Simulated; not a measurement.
The calculation used DFT PBE, scalar-relativistic, plane waves, PAW.

Structure of BaCu₂Se₂:

```
CELL_PARAMETERS angstrom
-2.03446 2.03446 6.59467
2.03446 -2.03446 6.59467
2.03446 2.03446 -6.59467
ATOMIC_POSITIONS crystal
Ba 0.00000 0.00000 0.00000
Cu 0.75000 0.25000 0.50000
Cu 0.25000 0.75000 0.50000
Se 0.36325 0.36325 0.00000
Se 0.63675 0.63675 0.00000
```

Settings: cutoff 420 eV, Γ-centred mesh 12×12×12 on the computed 5-atom cell, Gaussian smearing of 0.02 eV; no spin polarisation.

Levels along Γ–X–P–N–Γ–M–S | S0–Γ | X–R | G–M, in eV from a zero inside the gap, sorted by energy at each point. Points in fractions of the primitive reciprocal vectors: Γ (0.000 0.000 0.000), X (0.000 0.000 0.500), P (0.250 0.250 0.250), N (0.000 0.500 0.000), M (0.500 0.500 -0.500), S (0.274 0.726 -0.274), S0 (-0.274 0.274 0.274), R (-0.048 0.048 0.500), G (0.500 0.500 -0.048).
```tsv
point	k (1/Å, with 2π)	band 37	band 38	band 39	band 40	band 41	band 42	band 43
Γ	0.000	-1.53	-0.30	-0.30	-0.23	0.23	0.67	2.62
-	0.156	-1.48	-0.61	-0.57	-0.26	0.64	1.13	2.88
-	0.312	-1.43	-0.95	-0.89	-0.36	1.37	1.70	3.14
-	0.468	-1.41	-1.17	-1.08	-0.54	1.75	2.24	2.98
-	0.624	-1.42	-1.41	-1.09	-0.86	1.60	2.66	3.14
-	0.780	-1.65	-1.42	-1.35	-1.18	1.66	2.80	2.84
-	0.936	-1.85	-1.84	-1.42	-1.31	1.72	2.76	3.01
X	1.092	-2.07	-1.98	-1.42	-1.37	1.69	2.71	3.47
-	1.126	-2.07	-1.98	-1.42	-1.37	1.71	2.72	3.46
-	1.160	-2.07	-1.99	-1.42	-1.37	1.76	2.74	3.42
-	1.194	-2.07	-2.00	-1.41	-1.37	1.84	2.78	3.36
-	1.228	-2.07	-2.01	-1.41	-1.38	1.96	2.83	3.14
-	1.262	-2.07	-2.03	-1.40	-1.38	2.10	2.89	2.90
-	1.296	-2.07	-2.05	-1.40	-1.39	2.27	2.67	2.96
P	1.330	-2.06	-2.06	-1.39	-1.39	2.43	2.49	3.04
-	1.440	-1.99	-1.96	-1.38	-1.36	2.35	2.42	3.06
-	1.551	-1.90	-1.80	-1.32	-1.27	2.18	2.45	2.97
-	1.661	-1.78	-1.67	-1.22	-1.13	2.13	2.38	2.81
-	1.771	-1.64	-1.51	-1.09	-1.01	1.90	2.20	3.10
-	1.882	-1.48	-1.30	-0.99	-0.92	1.46	2.38	2.85
-	1.992	-1.29	-1.13	-0.99	-0.77	1.15	2.21	2.64
N	2.102	-1.14	-1.10	-1.07	-0.64	1.03	1.95	2.79
-	2.218	-1.26	-1.07	-0.95	-0.66	1.13	1.96	2.74
-	2.333	-1.35	-1.09	-0.78	-0.69	1.35	2.02	2.63
-	2.449	-1.34	-1.18	-0.65	-0.63	1.40	2.12	2.65
-	2.564	-1.30	-1.22	-0.55	-0.48	1.11	2.11	2.60
-	2.679	-1.42	-0.97	-0.43	-0.35	0.73	1.61	2.63
-	2.795	-1.50	-0.59	-0.34	-0.27	0.41	0.99	2.72
Γ	2.910	-1.53	-0.30	-0.30	-0.23	0.23	0.67	2.62
-	2.978	-1.53	-0.37	-0.30	-0.30	0.24	0.81	2.64
-	3.046	-1.53	-0.67	-0.31	-0.31	0.26	1.08	2.49
-	3.114	-1.53	-0.99	-0.33	-0.33	0.28	1.35	2.34
-	3.182	-1.53	-1.31	-0.34	-0.34	0.30	1.53	2.35
-	3.251	-1.59	-1.53	-0.36	-0.36	0.33	1.57	2.52
-	3.318	-1.67	-1.53	-0.37	-0.37	0.34	1.56	2.71
M	3.387	-1.67	-1.53	-0.38	-0.38	0.34	1.56	2.79
-	3.486	-1.68	-1.48	-0.42	-0.37	0.44	1.67	2.70
-	3.586	-1.65	-1.39	-0.52	-0.37	0.66	1.96	2.46
-	3.686	-1.53	-1.31	-0.63	-0.36	0.90	2.15	2.22
-	3.786	-1.40	-1.25	-0.71	-0.37	0.93	1.88	2.06
-	3.886	-1.30	-1.20	-0.76	-0.39	0.75	1.68	2.24
-	3.985	-1.28	-1.15	-0.77	-0.45	0.67	1.58	2.54
S	4.085	-1.34	-1.11	-0.75	-0.55	0.77	1.60	2.83
S0	4.085	-1.34	-1.11	-0.75	-0.55	0.77	1.60	2.83
-	4.206	-1.44	-1.03	-0.72	-0.71	1.05	1.75	3.12
-	4.327	-1.48	-0.92	-0.91	-0.64	1.35	2.02	3.21
-	4.448	-1.44	-1.10	-0.78	-0.55	1.44	2.30	3.06
-	4.568	-1.30	-1.27	-0.61	-0.43	1.18	2.46	2.53
-	4.689	-1.40	-1.03	-0.46	-0.31	0.77	1.71	2.70
-	4.810	-1.49	-0.63	-0.34	-0.25	0.43	1.02	2.74
Γ	4.931	-1.53	-0.30	-0.30	-0.23	0.23	0.67	2.62
X	4.931	-2.07	-1.98	-1.42	-1.37	1.69	2.71	3.47
-	4.946	-2.06	-1.98	-1.42	-1.37	1.70	2.71	3.47
-	4.960	-2.06	-1.98	-1.42	-1.37	1.70	2.72	3.47
-	4.975	-2.06	-1.98	-1.42	-1.37	1.71	2.73	3.46
-	4.990	-2.05	-1.97	-1.41	-1.37	1.73	2.75	3.45
-	5.005	-2.04	-1.97	-1.40	-1.37	1.75	2.77	3.44
-	5.020	-2.03	-1.97	-1.39	-1.37	1.77	2.80	3.43
R	5.035	-2.02	-1.96	-1.38	-1.37	1.79	2.83	3.42
G	5.035	-2.02	-1.96	-1.38	-1.37	1.79	2.83	3.42
-	5.176	-1.90	-1.86	-1.37	-1.24	2.11	3.21	3.33
-	5.317	-1.71	-1.69	-1.36	-1.03	2.06	2.87	3.91
-	5.458	-1.50	-1.47	-1.36	-0.74	1.69	2.37	3.30
-	5.599	-1.43	-1.37	-1.16	-0.44	1.61	1.72	2.64
-	5.740	-1.53	-1.40	-0.81	-0.29	1.05	1.89	2.45
-	5.881	-1.65	-1.46	-0.50	-0.33	0.54	1.76	2.64
M	6.023	-1.67	-1.53	-0.38	-0.38	0.34	1.56	2.79
```

Spin-orbit coupling is left out, which matters for the bands of heavy elements.

Cost: 1 run of about 3.3 core-minutes, on Arm Neoverse V2 (shared hosts).